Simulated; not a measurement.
## HfAl17N18: frames of a relaxation, Hf_Al, charge +0, atoms relaxed at the host's cell

Level of theory: PBEsol, collinear spin, scalar-relativistic; plane waves to 420 eV (PAW set soft_2), k-mesh 2×2×2 shifted by half a step.

Positions in Å and forces in eV/Å; free energies count from the last frame.

```
36
Lattice="-4.671 -2.697 -4.984 0.000 5.393 -4.984 4.671 -2.697 -4.984" Properties=species:S:1:pos:R:3:forces:R:3 pbc="T T T" step=1 dE=1.342eV
Hf    0.000    3.595   -7.480    0.000    0.000   -0.357
Al    3.114   -1.798   -7.480   -0.069    0.480    0.131
Al   -1.557    0.899  -12.464    0.450   -0.180    0.131
Al    1.557    0.899   -7.480    0.381   -0.299    0.131
Al   -3.114   -1.798   -7.480    0.069    0.480    0.131
Al    1.557    0.899  -12.464   -0.450   -0.180    0.131
Al    0.000   -1.798  -12.464    0.000    0.000    0.045
Al    0.000   -1.798   -7.480    0.000    0.000   -0.177
Al   -1.557    0.899   -7.480   -0.381   -0.299    0.131
Al    3.114    1.798   -9.972   -0.337    0.195    0.449
Al    1.557   -0.899   -4.989    0.296    0.171   -0.540
Al   -3.114    1.798   -9.972    0.337    0.195    0.449
Al    0.000    1.798   -4.989    0.000   -0.390    0.449
Al    0.000   -3.595   -9.972    0.000    0.046    0.021
Al    0.000    1.798   -9.972    0.000   -0.342   -0.540
Al   -1.557   -0.899   -9.972    0.040   -0.023    0.021
Al   -1.557   -0.899   -4.989   -0.296    0.171   -0.540
Al    1.557   -0.899   -9.972   -0.040   -0.023    0.021
N     0.000    3.595   -5.577    0.000    0.000    3.927
N     3.114   -1.798   -5.577   -0.051   -0.115    0.003
N    -1.557    0.899  -10.560   -0.074    0.101    0.003
N     1.557    0.899   -5.577   -0.125    0.014    0.003
N    -3.114   -1.798   -5.577    0.051   -0.115    0.003
N     1.557    0.899  -10.560    0.074    0.101    0.003
N     0.000   -1.798  -10.560    0.000    0.000   -0.034
N     0.000   -1.798   -5.577    0.000    0.000    0.528
N    -1.557    0.899   -5.577    0.125    0.014    0.003
N    -1.557   -0.899   -3.085   -3.622    2.091   -1.453
N     1.557   -0.899   -8.069   -0.018   -0.010    0.014
N     1.557   -0.899   -3.085    3.622    2.091   -1.453
N     0.000    1.798   -8.069    0.000   -4.182   -1.453
N     0.000    1.798   -3.085    0.000   -0.105   -0.070
N     0.000   -3.595   -8.069    0.000    0.020    0.014
N     3.114    1.798   -8.069   -0.091    0.053   -0.070
N    -1.557   -0.899   -8.069    0.018   -0.010    0.014
N    -3.114    1.798   -8.069    0.091    0.053   -0.070
```

```
36
Lattice="-4.671 -2.697 -4.984 0.000 5.393 -4.984 4.671 -2.697 -4.984" Properties=species:S:1:pos:R:3:forces:R:3 pbc="T T T" step=2 dE=0.118eV
Hf    0.000    3.595   -7.507    0.000    0.000   -0.408
Al    3.101   -1.769   -7.475    0.065   -0.179    0.037
Al   -1.526    0.895  -12.459   -0.188    0.033    0.037
Al    1.575    0.874   -7.475   -0.122    0.146    0.037
Al   -3.101   -1.769   -7.475   -0.065   -0.179    0.037
Al    1.526    0.895  -12.459    0.188    0.033    0.037
Al    0.000   -1.798  -12.452    0.000    0.000   -0.127
Al    0.000   -1.798   -7.469    0.000    0.000   -0.306
Al   -1.575    0.874   -7.475    0.122    0.146    0.037
Al    3.099    1.806   -9.937    0.081   -0.047   -0.019
Al    1.578   -0.887   -5.033    0.190    0.110    0.077
Al   -3.099    1.806   -9.937   -0.081   -0.047   -0.019
Al    0.000    1.781   -4.953    0.000    0.093   -0.019
Al    0.000   -3.594   -9.973    0.000   -0.031    0.031
Al    0.000    1.774  -10.017    0.000   -0.219    0.077
Al   -1.555   -0.900   -9.973   -0.027    0.015    0.031
Al   -1.578   -0.887   -5.033   -0.190    0.110    0.077
Al    1.555   -0.900   -9.973    0.027    0.015    0.031
N     0.000    3.595   -5.487    0.000    0.000    0.990
N     3.124   -1.805   -5.579   -0.133    0.029   -0.059
N    -1.568    0.894  -10.562    0.092    0.100   -0.059
N     1.555    0.911   -5.579   -0.041   -0.129   -0.059
N    -3.124   -1.805   -5.579    0.133    0.029   -0.059
N     1.568    0.894  -10.562   -0.092    0.100   -0.059
N     0.000   -1.798  -10.555    0.000    0.000   -0.045
N     0.000   -1.798   -5.560    0.000    0.000    0.294
N    -1.555    0.911   -5.579    0.041   -0.129   -0.059
N    -1.649   -0.845   -3.136   -0.746    0.431   -0.318
N     1.547   -0.905   -8.073    0.114    0.066    0.163
N     1.649   -0.845   -3.136    0.746    0.431   -0.318
N     0.000    1.691   -8.120    0.000   -0.862   -0.318
N     0.000    1.799   -3.063    0.000   -0.087   -0.021
N     0.000   -3.584   -8.073    0.000   -0.132    0.163
N     3.115    1.797   -8.047   -0.075    0.044   -0.021
N    -1.547   -0.905   -8.073   -0.114    0.066    0.163
N    -3.115    1.797   -8.047    0.075    0.044   -0.021
```

```
36
Lattice="-4.671 -2.697 -4.984 0.000 5.393 -4.984 4.671 -2.697 -4.984" Properties=species:S:1:pos:R:3:forces:R:3 pbc="T T T" step=6 dE=0.000eV
Hf    0.000    3.595   -7.575    0.000    0.000   -0.003
Al    3.109   -1.776   -7.469    0.003    0.000   -0.001
Al   -1.536    0.893  -12.452   -0.002   -0.002   -0.001
Al    1.573    0.884   -7.469    0.001    0.003   -0.001
Al   -3.109   -1.776   -7.469   -0.003    0.000   -0.001
Al    1.536    0.893  -12.452    0.002   -0.002   -0.001
Al    0.000   -1.798  -12.462    0.000    0.000   -0.005
Al    0.000   -1.798   -7.464    0.000    0.000    0.005
Al   -1.573    0.884   -7.469   -0.001    0.003   -0.001
Al    3.107    1.802   -9.945    0.003   -0.002   -0.002
Al    1.597   -0.876   -5.039   -0.001   -0.001    0.000
Al   -3.107    1.802   -9.945   -0.003   -0.002   -0.002
Al    0.000    1.790   -4.961    0.000    0.003   -0.002
Al    0.000   -3.597   -9.958    0.000   -0.003    0.003
Al    0.000    1.751  -10.023    0.000    0.001    0.000
Al   -1.558   -0.898   -9.958   -0.002    0.001    0.003
Al   -1.597   -0.876   -5.039    0.001   -0.001    0.000
Al    1.558   -0.898   -9.958    0.002    0.001    0.003
N     0.000    3.595   -5.479    0.000    0.000   -0.002
N     3.127   -1.806   -5.581   -0.003    0.000    0.002
N    -1.571    0.892  -10.565    0.001    0.003    0.002
N     1.556    0.914   -5.581   -0.001   -0.003    0.002
N    -3.127   -1.806   -5.581    0.003    0.000    0.002
N     1.571    0.892  -10.565   -0.001    0.003    0.002
N     0.000   -1.798  -10.551    0.000    0.000    0.004
N     0.000   -1.798   -5.514    0.000    0.000   -0.003
N    -1.556    0.914   -5.581    0.001   -0.003    0.002
N    -1.692   -0.821   -3.159    0.000    0.000    0.003
N     1.555   -0.900   -8.049    0.000    0.000   -0.005
N     1.692   -0.821   -3.159    0.000    0.000    0.003
N     0.000    1.642   -8.143    0.000    0.000    0.003
N     0.000    1.793   -3.068    0.000    0.000    0.002
N     0.000   -3.593   -8.049    0.000    0.000   -0.005
N     3.110    1.800   -8.052    0.000    0.000    0.002
N    -1.555   -0.900   -8.049    0.000    0.000   -0.005
N    -3.110    1.800   -8.052    0.000    0.000    0.002
```

Caveats: a carrier lies in a band of the host or at its edge, so the energy may hold band filling.

Time and hardware: 5 timed runs behind this took 1.1 to 38 s of wall time each (median 2.8 s), on 8 threads of Arm Neoverse V1. For example: PBEsol single point (36 atoms), 2.3 s; PBEsol cell relaxation (4 atoms), 2.8 s; PBEsol phonon run, 6.5 s; PBEsol relaxation (36 atoms), 38 s. Launch command: `dft run input.yaml --threads 8 --pin off --max-ram 16384MiB --backend cpu --events-out ev --progress --plain --runs-dir out`. Each time covers all that its run computed. The machines were shared, so the times are rough. The program was a development build.
